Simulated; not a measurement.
**Relativistic treatment of LaTe**

```xyz
2
Lattice="0.0000 3.2110 3.2110 3.2110 0.0000 3.2110 3.2110 3.2110 0.0000" Properties=species:S:1:pos:R:3 pbc="T T T"
La    0.0000    0.0000    0.0000
Te    3.2110    3.2110    3.2110
```

Atoms are numbered in the order listed.

Conventional cell: a = 6.422 Å, b = 6.422 Å, c = 6.422 Å, α = 90.00°, β = 90.00°, γ = 90.00°. La (atom 1) has 6 Te at 3.21 Å as nearest neighbours. Around Te (atom 2) lie 6 La at 3.21 Å.

The cell is COD entry 1537884, as deposited and not checked against the literature; nothing was relaxed.

One fixed cell is solved with PBE by all-electron LAPW under different relativistic treatments. Pressure is positive in compression.

Sampling and basis: a Γ-centred 10×10×10 k mesh, Fermi–Dirac smearing of 0.08 eV, basis error target 1 meV/atom, no spin polarisation.

```json
{"setting": "scalar-relativistic", "P (GPa)": "1.85"}
{"setting": "non-relativistic", "P (GPa)": "?"}
{"setting": "with spin–orbit coupling", "P (GPa)": "1.84"}
{"setting": "scalar-relativistic, point nuclei", "P (GPa)": "1.85"}
```

**Question.** Give the missing entry: row "non-relativistic", column "P (GPa)".

**Answer.** 4.51.

Cost: 4 timed runs behind this (inputs of 2 atoms) needed 7.5 to 72 s of wall time each, on one thread of Intel Xeon 6975P-C (Granite Rapids), where recorded. Launch command: `dft run input.yaml --threads 1 --pin off --max-ram 2048MiB --backend cpu --events-out ev --progress --plain --runs-dir out`. Some hosts were shared with other jobs. The program was a development build.
